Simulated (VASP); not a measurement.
TiZn:

```
Zn Ti
1.0
     3.12375    0.00000    0.00000
     0.00000    3.12375    0.00000
     0.00000    0.00000    3.12375
Zn Ti
1 1
Cartesian
  0.0000 0.0000 0.0000
  1.5619 1.5619 1.5619
```

The cell comes from a database or a generator and needn't be the stable form of this composition.

```yaml
Program: VASP 6.6.1
Task: single point
Functional: PBE
Potentials_or_basis: VASP PAW PBE potentials, release 64 (Zn, Ti_sv)
Cutoff: 900 eV
k_mesh: 18 × 18 × 18
Occupations: fermi-dirac, width 0.1 eV
Spin: no spin polarisation
```

On this cell: pressure 2.8 GPa; largest force zero by symmetry; band gap on the k mesh none (metal or under the smearing width).

The same run follows on a disturbed copy (grid = ENCUT=900 k=18x18x18 ISMEAR=-1 SIGMA=0.1 PREC=Accurate EDIFF=1e-08 LREAL=False ADDGRID=False LASPH=True; atoms moved at random, drawn with an rms of 0.1 Å):

```
Zn Ti
1.0
     3.12375    0.00000    0.00000
     0.00000    3.12375    0.00000
     0.00000    0.00000    3.12375
Zn Ti
1 1
Direct
  0.99618 0.99842 0.99826
  0.50475 0.46904 0.49157
```

What does the disturbed cell give?

The energy (extrapolated to zero smearing) moves by +13.1 meV/atom; pressure 3.2 GPa; largest force 0.543 eV/Å; band gap on the k mesh none (metal or under the smearing width).

Forces on the atoms (eV/Å):
```
Zn   0.150 -0.508 -0.117
Ti  -0.150  0.508  0.117
```

Stress tensor (GPa, compression positive):
```
 3.31 -0.18 -0.04
-0.18  3.00  0.14
-0.04  0.14  3.32
```

Run times: of two timed runs behind this (PBE single point; inputs of 2 atoms), the shorter needed 3.1 min of wall time and the longer 41 min, on one MPI rank of Intel Xeon Platinum 8259CL (Skylake/Cascade Lake). Launch command: `mpirun -np 1 vasp_std > vasp.out`. The hosts were shared with other jobs.
